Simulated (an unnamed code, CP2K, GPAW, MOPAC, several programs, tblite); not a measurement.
# Many methods on one cell: SnPbTeSe (R3m)

A 4-atom cell of SnPbTeSe (R3m) from a materials database, relaxed with r2SCAN+rVV10 in the unnamed code, was computed with several methods. It is trigonal, R3m (No. 160); a = 4.411 Å, c = 21.584 Å in the conventional setting, 30.31 Å³ an atom. Sn is surrounded by 3 Se at 3.00 Å and 3 Te at 3.17 Å; Te is surrounded by 3 Sn at 3.17 Å and 3 Pb at 3.20 Å; Pb is surrounded by 3 Se at 3.11 Å and 3 Te at 3.20 Å; Se is surrounded by 3 Sn at 3.00 Å and 3 Pb at 3.11 Å. Calculated for a static, non-magnetic cell.

```xyz
4
Lattice="2.2056 1.2734 7.1948 -2.2056 1.2734 7.1948 0.0000 -2.5468 7.1948" Properties=species:S:1:pos:R:3 pbc="T T T"
Sn    0.0000    0.0000   10.6560
Te    0.0000    0.0000    5.3509
Pb    0.0000    0.0000    0.1015
Se    0.0000    0.0000   16.2682
```

Gaps and times are for a single point on this cell; volume and bulk modulus come from each method's own relaxation or energy curve at fixed shape, which is too stiff where a cell has free coordinates or axes. Times are rough, from shared hosts (Arm Neoverse V1), and each method has its own mesh and cell size. A double dagger marks a value from a curve with shape and coordinates held. A star marks a curve whose lowest point is an end point. PM6 (MOPAC), PM7 (MOPAC), GFN1-xTB (tblite) treat a cluster of cells at its zone centre, which samples few k points: where these miss a band edge, the gap comes out too large for that reason alone. Gaps from k meshes are read at a limited set of points (mesh, symmetry points, PBE's band edges), so each method's own least gap may be somewhat smaller. xTB and the PM methods were fitted mostly to molecules, and can miss a solid's gap by electronvolts. Minimal bases can be far off for gaps. GLLB-SC's gap includes the derivative discontinuity. d marks a direct gap, i an indirect one (no mark: not told apart), a dash a value that wasn't computed or didn't pass its checks.

```json
{"method": "light PBE (260 eV and a coarse mesh)", "kind": "light plane-wave", "gap (eV)": "0.17 d", "own volume (Å³/atom)": "–", "bulk modulus (GPa)": "–", "atoms computed": "4", "processor time": "4.6 s"}
{"method": "PM6 (MOPAC)", "kind": "semi-empirical", "gap (eV)": "2.87", "own volume (Å³/atom)": "–", "bulk modulus (GPa)": "–", "atoms computed": "108", "processor time": "–"}
{"method": "GFN1-xTB (tblite)", "kind": "tight binding", "gap (eV)": "1.35", "own volume (Å³/atom)": "–", "bulk modulus (GPa)": "–", "atoms computed": "108", "processor time": "–"}
{"method": "PBE/single zeta (GPAW)", "kind": "small basis", "gap (eV)": "0.13 d", "own volume (Å³/atom)": "–", "bulk modulus (GPa)": "–", "atoms computed": "4", "processor time": "–"}
{"method": "PM7 (MOPAC)", "kind": "semi-empirical", "gap (eV)": "5.25", "own volume (Å³/atom)": "–", "bulk modulus (GPa)": "–", "atoms computed": "108", "processor time": "–"}
{"method": "PBE/SZV (CP2K)", "kind": "small basis", "gap (eV)": "0.21 d", "own volume (Å³/atom)": "33.21*‡", "bulk modulus (GPa)": "46*‡", "atoms computed": "4", "processor time": "–"}
{"method": "PBE", "kind": "semilocal", "gap (eV)": "0.16 d", "own volume (Å³/atom)": "–", "bulk modulus (GPa)": "–", "atoms computed": "4", "processor time": "36 s"}
{"method": "PBE/DZVP (CP2K)", "kind": "small basis", "gap (eV)": "0.16 d", "own volume (Å³/atom)": "31.62‡", "bulk modulus (GPa)": "43‡", "atoms computed": "4", "processor time": "–"}
{"method": "r2SCAN", "kind": "semilocal", "gap (eV)": "0.33 d", "own volume (Å³/atom)": "–", "bulk modulus (GPa)": "–", "atoms computed": "4", "processor time": "67 s"}
{"method": "GLLB-SC (GPAW)", "kind": "model potential", "gap (eV)": "0.47", "own volume (Å³/atom)": "–", "bulk modulus (GPa)": "–", "atoms computed": "4", "processor time": "–"}
```

Against r2SCAN (0.33 eV) and with closed or daggered gaps left aside, the nearest gap at the points sampled is that of PBE/SZV (CP2K) (-0.12 eV) and the farthest that of PM7 (MOPAC) (+4.92 eV). r2SCAN is only a yardstick of convenience: semilocal gaps usually lie below measured ones, which GLLB-SC and hybrids aim to mend.

Runs without a result: GFN2-xTB (tblite) (single point).

Spin-orbit coupling is left out; in compounds of Pb, Bi, Tl or Hg it can lower a gap by up to about 1 eV, split its edges or invert the bands.
